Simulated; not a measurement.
**Spin–orbit splittings in SnP**

```xyz
2
Lattice="0.0000 2.7793 2.7793 2.7793 0.0000 2.7793 2.7793 2.7793 0.0000" Properties=species:S:1:pos:R:3 pbc="T T T"
Sn    2.7793    2.7793    2.7793
P     0.0000    0.0000    0.0000
```

Atom numbers follow the list: Sn1, P2.

Conventional cell: a = 5.559 Å, b = 5.559 Å, c = 5.559 Å, α = 90.00°, β = 90.00°, γ = 90.00°. Sn (atom 1) is surrounded by 6 P at 2.78 Å. Around P (atom 2) lie 6 Sn at 2.78 Å.

The cell is the one relaxed in the Materials Project (mp-475), not relaxed further here; entries there can be hypothetical.

Levels of theory: DFT, PBEsol, all-electron LAPW, scalar-relativistic; DFT, PBEsol, all-electron LAPW, Dirac equation with spin-orbit coupling.

Numerical set-up: a Γ-centred 10×10×10 k mesh, Fermi–Dirac smearing of 0.05 eV, basis error target 0.5 meV/atom, no spin polarisation.

Levels between -4 and 2 eV, each run counted from its own valence-band top where it has a gap, else its Fermi level. Scalar levels are listed once for both spins; with the coupling every spinor state is counted. Levels near the edges of the range can cross them.

At Γ (0.000, 0.000, 0.000) the scalar-relativistic levels are -1.93, -1.41 (×3). What are they with spin–orbit coupling?

-1.92 (×2), -1.56 (×2), -1.34 (×4).

Cost: of two timed runs behind this (inputs of 2 atoms), the shorter needed 13 s of wall time and the longer 98 s, on one thread of AMD EPYC 7R43 (Zen 3) or Arm Neoverse V1. Launch command: `dft run input.yaml --threads 1 --pin off --max-ram 2048MiB --backend cpu --events-out ev --progress --plain --runs-dir out`. The hosts were shared with other jobs. The program was a development build.
